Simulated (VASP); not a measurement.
# Ta2C (P-3m1) in VASP: further runs

Runs on Ta2C. Level: PBE. Tasks: single point.

Everything below comes from runs of VASP 6.6.1. Logs are shortened: lines on timing, memory, paths and dates and some standing lists are left out, and cuts for length are marked.

**1. The structure**

It takes space group P-3m1 (No. 164, trigonal). The conventional cell has a = 3.106 Å, b = 3.106 Å, c = 4.946 Å, α = 90.00°, β = 90.00°, γ = 120.00°. Ta (site symmetry 3m) is surrounded by 3 C at 2.18 Å. Around C (site symmetry -3m) lie 6 Ta at 2.18 Å.

**2. Single point, PBE**

Contents of INCAR:

```
ADDGRID = F ; ALGO = Normal
EDIFF = 1E-6 ; ENCUT = 400
GGA = PE ; ISIF = 2
ISMEAR = 0 ; LASPH = T
LCHARG = F ; LREAL = F
LWAVE = F ; NELM = 100
PREC = Accurate ; SIGMA = 0.4
```

Contents of KPOINTS:

```
k-points
0
Gamma
  15 15 8
```

Contents of POSCAR:

```
Ta2C
1.0
    3.1059000000      0.0000000000      0.0000000000
   -1.5529500000      2.6897883016      0.0000000000
    0.0000000000      0.0000000000      4.9464000000
Ta C
2 1
Direct
    0.6666666667      0.3333333333      0.7479900000
    0.3333333333      0.6666666667      0.2520100000
    0.0000000000      0.0000000000      0.0000000000
```

Potentials or basis: VASP PAW PBE potentials, release 64 (Ta_pv, C).

On the command line:

```console
cat potpaw_PBE.64/Ta_pv/POTCAR potpaw_PBE.64/C/POTCAR > POTCAR
mpirun -np 1 vasp_std > vasp.out
```

OUTCAR:

```text
EDIFF = 1E-6
   ENCUT = 400
   GGA = PE
   ISIF = 2
   ISMEAR = 0
   LASPH = T
   LREAL = F
   NELM = 100
   PREC = Accurate

 Found    192 irreducible k-points:

 Following reciprocal coordinates:
            Coordinates               Weight
  0.000000  0.000000  0.000000      1.000000
  0.066667  0.000000  0.000000      6.000000
  0.133333  0.000000  0.000000      6.000000
  0.200000 -0.000000  0.000000      6.000000
  0.266667  0.000000  0.000000      6.000000
  0.333333 -0.000000  0.000000      6.000000
   k-points           NKPTS =    192   k-points in BZ     NKDIM =    192   number of bands    NBANDS=     17
   number of dos      NEDOS =    301   number of ions     NIONS =      3
   total plane-waves  NPLWV =  12800
   dimension x,y,z NGX =    20 NGY =   20 NGZ =   32
   dimension x,y,z NGXF=    40 NGYF=   40 NGZF=   64
   ions per type =               2   1
   NGX,Y,Z   is equivalent  to a cutoff of  10.71, 10.71, 10.76 a.u.
   NGXF,Y,Z  is equivalent  to a cutoff of  21.41, 21.41, 21.51 a.u.
 SYSTEM =  unknown system
   PREC   = accura    normal or accurate (medium, high low for compatibility)
   ISTART =      0    job   : 0-new  1-cont  2-samecut
   ICHARG =      2    charge: 1-file 2-atom 10-const
   ISPIN  =      1    spin polarized calculation?
   LNONCOLLINEAR =      F non collinear calculations
   LSORBIT =      F    spin-orbit coupling
   LASPH  =      T    aspherical Exc in radial PAW
   ENCUT  =  400.0 eV  29.40 Ry    5.42 a.u.   5.06  5.06  8.07*2*pi/ulx,y,z
   NELM   =    100;   NELMIN=  2; NELMDL= -5     # of ELM steps
   EDIFF  = 0.1E-05   stopping-criterion for ELM
   LREAL  =      F    real-space projection
   EDIFFG = 0.1E-04   stopping-criterion for IOM
   NSW    =      0    number of steps for IOM
   IBRION =     -1    ionic relax: 0-MD 1-quasi-New 2-CG
   NFREE  =      0    steps in history (QN), initial steepest desc. (CG)
   ISIF   =      2    stress and relaxation
   ISYM   =      2    0-nonsym 1-usesym 2-fastsym
   POTIM  = 0.5000    time-step for ionic-motion
   TEBEG  =    0.0;   TEEND  =   0.0 temperature during run
   PSTRESS=    0.0 pullay stress
   NELECT =      26.0000    total number of electrons
   NUPDOWN=      -1.0000    fix difference up-down
   EMIN   =  10.00;   EMAX   =-10.00  energy-range for DOS
   EFERMI =   0.00;   METHOD = LEGACY
   ISMEAR =     0;   SIGMA  =   0.40  broadening in eV -4-tet -1-fermi 0-gaus
   EFERMI_NEDOS =   21; number of points for ismear=-14 and -15
   IALGO  =     38    algorithm
   IMIX   =      4    mixing-type and parameters
     AMIX     =   0.40;   BMIX     =  1.00
     AMIX_MAG =   1.60;   BMIX_MAG =  1.00
  volume/ion in A,a.u.               =      13.77        92.95
  Fermi-wavevector in a.u.,A,eV,Ry     =   1.402817  2.650940 26.774843  1.967895
  Thomas-Fermi vector in A             =   2.525541
   LORBIT       =      0    0 simple, 1 ext, 2 COOP (PROOUT), +10 PAW based schemes
   GGA     = PE    functional components
   LHFCALC =     F    Hartree Fock is set to
   AEXX    =    0.0000 exact exchange contribution
   IVDW    =     0    specifies the selected vdW correction
   LEPSILON=     F    determine dielectric tensor
   LRPA    =     F    only Hartree local field effects (RPA)
 non-spin polarized calculation
 Gauss-broadening in eV      SIGMA  =   0.40
  energy-cutoff  :      400.00
  volume of cell :       41.32
 maximum number of plane-waves:       768
   NGX = 11   NGY = 11   NGZ = 17

 number of electron      26.0000004 magnetization

 Free energy of the ion-electron system (eV)
  ---------------------------------------------------
  ext. energy  EPLUGINS =         0.00000000
  ---------------------------------------------------
  free energy    TOTEN  =       -34.69818322 eV

  energy without entropy =      -34.63114632  energy(sigma->0) =      -34.66466477

 E-fermi :   6.5477     XC(G=0): -12.7663

 val. band max:        6.5436505131   @ k =   0.0667   0.0000   0.3750
 cond. band min:       6.5510794033   @ k =   0.0000   0.0000   0.0000
 fundamental gap:      0.0074288902
 Fermi energy:         6.5476595900

 k-point     1 :       0.0000    0.0000    0.0000
  band No.  band energies     occupation
      1     -28.2905      2.00000
      2     -27.6149      2.00000
      3     -27.6149      2.00000
      4     -27.5045      2.00000
      5     -27.5045      2.00000
      6     -27.4221      2.00000
[... 9 lines left out ...]
     16       7.6965      0.00005
     17       8.9568      0.00000

 k-point     2 :       0.0667    0.0000    0.0000
  band No.  band energies     occupation
      1     -28.2786      2.00000
      2     -27.6414      2.00000
      3     -27.6243      2.00000
      4     -27.5306      2.00000
      5     -27.5071      2.00000
      6     -27.4266      2.00000
[... 9 lines left out ...]
     16       7.5266      0.00054
     17       9.1328      0.00000

 k-point     3 :       0.1333    0.0000    0.0000
  band No.  band energies     occupation
      1     -28.2438      2.00000
      2     -27.7160      2.00000
      3     -27.6497      2.00000
      4     -27.6029      2.00000
      5     -27.5151      2.00000
      6     -27.4405      2.00000
[... 9 lines left out ...]
     16       7.5700      0.00030
     17       9.5037      0.00000

 k-point     4 :       0.2000   -0.0000    0.0000
  band No.  band energies     occupation
      1     -28.1896      2.00000
      2     -27.8254      2.00000
      3     -27.7063      2.00000
      4     -27.6853      2.00000
      5     -27.5286      2.00000
      6     -27.4642      2.00000
[... 9 lines left out ...]
     16       8.1611      0.00000
     17       9.9282      0.00000

 k-point     5 :       0.2667    0.0000    0.0000
  band No.  band energies     occupation
      1     -28.1223      2.00000
      2     -27.9491      2.00000
      3     -27.8205      2.00000
      4     -27.7242      2.00000
      5     -27.5457      2.00000
      6     -27.4980      2.00000
[... 9 lines left out ...]
     16       8.9333      0.00000
     17      10.2941      0.00000

 k-point     6 :       0.3333   -0.0000    0.0000
  band No.  band energies     occupation
      1     -28.0842      2.00000
      2     -28.0310      2.00000
      3     -27.9251      2.00000
      4     -27.7600      2.00000
      5     -27.5632      2.00000
      6     -27.5403      2.00000
[... 9 lines left out ...]
     16       9.8071      0.00000
     17      10.5388      0.00000

 [... further k-points ...]

------------------------ aborting loop because EDIFF is reached ----------------------------------------

  FORCE on cell =-STRESS in cart. coord.  units (eV):
  Direction    XX          YY          ZZ          XY          YZ          ZX
  --------------------------------------------------------------------------------------
  -------------------------------------------------------------------------------------
  Total        1.0636729      1.0636729      0.8694508      0.0000000      0.0000000      0.0000000
  in kB       41.2404941     41.2404941     33.7101568      0.0000000      0.0000000      0.0000000
  external PRESSURE =      38.7303817 kB  Pullay stress =       0.0000000 kB

 VOLUME and BASIS-vectors are now :
 -----------------------------------------------------------------------------
  energy-cutoff  :      400.00
  volume of cell :       41.32
      direct lattice vectors                 reciprocal lattice vectors
     3.105900000  0.000000000  0.000000000     0.321967868  0.185888235  0.000000000
    -1.552950000  2.689788302  0.000000000     0.000000000  0.371776470  0.000000000
     0.000000000  0.000000000  4.946400000     0.000000000  0.000000000  0.202167233

 POSITION                                       TOTAL-FORCE (eV/Angst)
 -----------------------------------------------------------------------------------
      1.55295      0.89660      3.69986        -0.000000     -0.000000     -0.249266
     -0.00000      1.79319      1.24654         0.000000      0.000000      0.249266
      0.00000      0.00000      0.00000        -0.000000      0.000000      0.000000
 -----------------------------------------------------------------------------------
    total drift:                                0.000000     -0.000000      0.000000

  FREE ENERGIE OF THE ION-ELECTRON SYSTEM (eV)
  ---------------------------------------------------
  free  energy   TOTEN  =       -34.6981832221 eV

  energy  without entropy=      -34.6311463190  energy(sigma->0) =      -34.66466477
```

Run time: 2.2 min. Hardware: 1 thread of AMD EPYC 7R43 (Zen 3), shared host; peak memory 0.17 GiB.

These settings aren't checked as converged: the numbers below hold their error.

Results:

* Free energy: -34.6982 eV
* Largest force: 0.249 eV/Å
* Band gap on the k mesh: none (metal or under the smearing width)

Caveat: the cutoff is under 1.25 times the usual one of these potentials, so pressure, stress and relaxed cells hold a basis-set (Pulay) error.

**3. Single point, PBE**

INCAR is that of step 2.

KPOINTS is that of step 2.

Contents of POSCAR:

```
Ta2C
1.0
    3.1059000000      0.0000000000      0.0000000000
   -1.5529500000      2.6897883016      0.0000000000
    0.0000000000      0.0000000000      4.9464000000
Ta C
2 1
Direct
    0.6659420000      0.3523270000      0.7516750000
    0.3368170000      0.6397360000      0.2413060000
    0.0096560000      0.0175360000      0.0013920000
```

Potentials or basis: VASP PAW PBE potentials, release 64 (Ta_pv, C).

On the command line:

```console
cat potpaw_PBE.64/Ta_pv/POTCAR potpaw_PBE.64/C/POTCAR > POTCAR
mpirun -np 1 vasp_std > vasp.out
```

Wall time 7.8 min (1 thread of AMD EPYC 7R43 (Zen 3), shared host); peak memory 0.44 GiB.

These settings aren't checked as converged: the numbers below hold their error.

What came out:

```yaml
Free_energy: -34.5252 eV
Largest_force: 2.438 eV/Å
Band_gap_on_the_k_mesh: none (metal or under the smearing width)
```

Caveat: the cutoff is under 1.25 times the usual one of these potentials, so pressure, stress and relaxed cells hold a basis-set (Pulay) error.
